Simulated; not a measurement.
Reading a calculation: CuCl

**What was measured.** A printed reference work, data compilation reports, for a bulk crystal of CuCl: lattice constant a 5.416 Å; band gap 3.399 eV (direct) at 4.2 K.

The computed numbers are results of r²SCAN, scalar-relativistic (no spin polarisation) in a plane-wave PAW code at 500 eV, Γ-centred 12×12×12 mesh, 0.05 eV Gaussian smearing. The datasets are the program's generated set soft_2.

The chain of runs began from a cell as deposited in COD, expanded in volume.

The relaxed structure (symmetry read at 0.01 Å). The structure is cubic, space group F-43m (No. 216). The conventional cell has a = 5.356 Å, b = 5.356 Å, c = 5.356 Å, α = 90.00°, β = 90.00°, γ = 90.00°. Cu (site symmetry -43m) has 4 Cl at 2.32 Å as nearest neighbours. Cl (site symmetry -43m) is surrounded by 4 Cu at 2.32 Å. (Shells end 15 % past the nearest neighbour.)

Results at this level of theory:

```
Volume                                                : 19.21 Å³/atom
Band gap                                              : 0.97 eV
Smallest direct gap                                   : 0.97 eV
Bader charges                                         : Cu 0.65; Cl -0.65 e
Formation energy from the elements (0 K, uncorrected) : -0.55 eV/atom
Bulk modulus (Birch–Murnaghan)                        : 57 GPa
Pressure derivative B0′                               : 5.1
Shear modulus (Hill)                                  : 9.2 GPa
Young's modulus                                       : 26 GPa
Poisson's ratio                                       : 0.42
Elastically stable                                    : yes
```

Formal charges Cu⁺, Cl⁻ balance and leave closed shells on every ion, so a band insulator is expected, and the gap is 0.97 eV.

Problem. What kind of gap is it?

Solution. It is direct, 0.97 eV. Within 0.6 eV of the edges the projected states are 78 % Cu 3d at the top of the valence band and 70 % Cu 4s at the bottom of the conduction band. 

Shannon's ionic radii give a check on the bond lengths: Cu⁺ with 4 neighbours 0.60 Å + Cl⁻ 1.81 Å (six-fold value) = 2.41 Å against a computed mean of 2.32 Å. The largest miss is -4 %; bonds shorter than the sum are usual where the bond is partly covalent, as with large, soft anions.

Problem. How ionic is it?

Solution. Bader charges against formal ones: Cu +0.65 (+1), Cl −0.65 (−1). The cations give up 65 % of the formal charge; Bader charges stay under formal ones because the anions' density reaches into the cations' basins, the more so the higher the formal charge and the softer the anion.

Problem. How stiff is it, in energy terms?

Solution. B0·V0 = 56.9 GPa × 19.22 Å³ = 6.82 eV/atom sets the scale: near the minimum ΔE ≈ ½ B0 V0 x², with x = V/V0 − 1, and a pressure of 0.6 GPa squeezes the volume by about 1 %. At the ends of the curve: x = −4.0 % predicts 5.6 meV/atom and the run gives 6.0; x = +7.0 % predicts 16.5 meV/atom and the run gives 14.4. The curve is steeper than the parabola on the compressed side and flatter on the expanded side: the bulk modulus rises with pressure.

Problem. Which Debye temperature follows from the elastic moduli?

Solution. K = 57 GPa and G = 9.2 GPa (Hill). With a density of 4.278 g/cm³ (mean mass 49.5 u, 19.21 Å³/atom), K = 57.0 and G = 9.21 GPa from the unrounded constants, v_l = √((K + 4G/3)/ρ) = 4020 m/s and v_t = √(G/ρ) = 1470 m/s. The mean [(1/v_l³ + 2/v_t³)/3]^(−1/3) is 1670 m/s, and θ_D = (ħ/k_B)(6π²/V)^(1/3) v_m ≈ 190 K, with V the volume an atom.

**Against experiment.** A measured lattice constant a of CuCl is 5.416 Å (a printed reference work, data compilation); the calculated 5.356 Å misses it by -1.1 %. The calculation is for a static lattice, without zero-point motion or thermal expansion. A measured gap of CuCl is 3.399 eV (direct; 4.2 K; a printed reference work, data compilation); the calculated 0.97 eV misses it by -2.43 eV. So large a miss can be the level of theory's own, or it may mean another phase, state or a wrong row. Kohn–Sham gaps of semilocal functionals mostly fall below measured ones. Temperature and excitons aren't in the calculation.

Kohn–Sham gaps of semilocal functionals lie under measured ones, often by a third or more.

Wall time of the runs with 2 atoms in the input, where recorded: r2SCAN single point (6 runs), 1.3 to 7.7 s each; r2SCAN elastic-constant run, 33 s. They ran on 4 threads of Intel Xeon 6975P-C (Granite Rapids). Launch command: `dft run input.yaml --threads 4 --pin off --max-ram 7168MiB --backend cpu --events-out ev --progress --plain --runs-dir out`. The times give a sense of scale, and aren't a controlled comparison. The hosts were shared, and the program was a development build.
